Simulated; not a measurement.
**Ag and its substituted relatives**

Theory: DFT r2SCAN, scalar-relativistic, plane waves, PAW. (500 eV cutoff, 18×18×6 k-mesh, Gaussian smearing of 0.10 eV, no spin polarisation)

The relaxed crystal:

```cif
data_structure
_symmetry_space_group_name_H-M 'P 1'
_symmetry_Int_Tables_number 1
_cell_length_a 2.9034
_cell_length_b 2.9034
_cell_length_c 9.4834
_cell_angle_alpha 90.000
_cell_angle_beta 90.000
_cell_angle_gamma 120.000
_cell_volume 69.23
loop_
_atom_site_label
_atom_site_type_symbol
_atom_site_fract_x
_atom_site_fract_y
_atom_site_fract_z
_atom_site_occupancy
Ag1 Ag 0.00000 0.00000 0.00000 1
Ag2 Ag 0.00000 0.00000 0.50000 1
Ag3 Ag 0.33333 0.66667 0.25000 1
Ag4 Ag 0.66667 0.33333 0.75000 1
```

Each substitution replaces an element on all its sites; cell and atoms are then relaxed within the symmetry of the start. The crystals needn't be the stable forms of their compositions. Lengths are those of the primitive cell. Mesh and smearing follow each crystal's size and gap, and all runs are without spin polarisation.

(1) Give the relaxed structure after Ag→K.

(2) Give the relaxed structure after Ag→Pd.

## Answers

(1)
```cif
data_structure
_symmetry_space_group_name_H-M 'P 1'
_symmetry_Int_Tables_number 1
_cell_length_a 4.7798
_cell_length_b 4.7798
_cell_length_c 15.4478
_cell_angle_alpha 90.000
_cell_angle_beta 90.000
_cell_angle_gamma 120.000
_cell_volume 305.65
loop_
_atom_site_label
_atom_site_type_symbol
_atom_site_fract_x
_atom_site_fract_y
_atom_site_fract_z
_atom_site_occupancy
K1 K 0.00000 0.00000 0.00000 1
K2 K 0.00000 0.00000 0.50000 1
K3 K 0.33333 0.66667 0.25000 1
K4 K 0.66667 0.33333 0.75000 1
```
The structure is hexagonal, space group P6_3/mmc (No. 194). Conventional cell: a = 4.780 Å, b = 4.780 Å, c = 15.448 Å, α = 90.00°, β = 90.00°, γ = 120.00°.

(2)
```cif
data_structure
_symmetry_space_group_name_H-M 'P 1'
_symmetry_Int_Tables_number 1
_cell_length_a 2.7538
_cell_length_b 2.7538
_cell_length_c 9.1072
_cell_angle_alpha 90.000
_cell_angle_beta 90.000
_cell_angle_gamma 120.000
_cell_volume 59.81
loop_
_atom_site_label
_atom_site_type_symbol
_atom_site_fract_x
_atom_site_fract_y
_atom_site_fract_z
_atom_site_occupancy
Pd1 Pd 0.00000 0.00000 0.00000 1
Pd2 Pd 0.00000 0.00000 0.50000 1
Pd3 Pd 0.33333 0.66667 0.25000 1
Pd4 Pd 0.66667 0.33333 0.75000 1
```
It takes space group P6_3/mmc (No. 194, hexagonal). Conventional cell: a = 2.754 Å, b = 2.754 Å, c = 9.107 Å, α = 90.00°, β = 90.00°, γ = 120.00°. Around Pd (site symmetry -3m) lie 12 Pd at 2.75 to 2.78 Å. Pd (site symmetry -6m2) has 12 Pd at 2.75 to 2.78 Å as nearest neighbours.

Time and hardware: 5 of the runs behind this (r2SCAN cell relaxation; inputs of 4 atoms) took 59 s to 4.4 min of wall time each (median 3.3 min), on one thread of Arm Neoverse V1 or Intel Xeon Platinum 8259CL (Skylake/Cascade Lake). Launch command: `dft run input.yaml --threads 1 --pin off --max-ram 2560MiB --backend cpu --events-out ev --progress --plain --runs-dir out`. The hosts were shared, so the times are rough. The program was a development build.
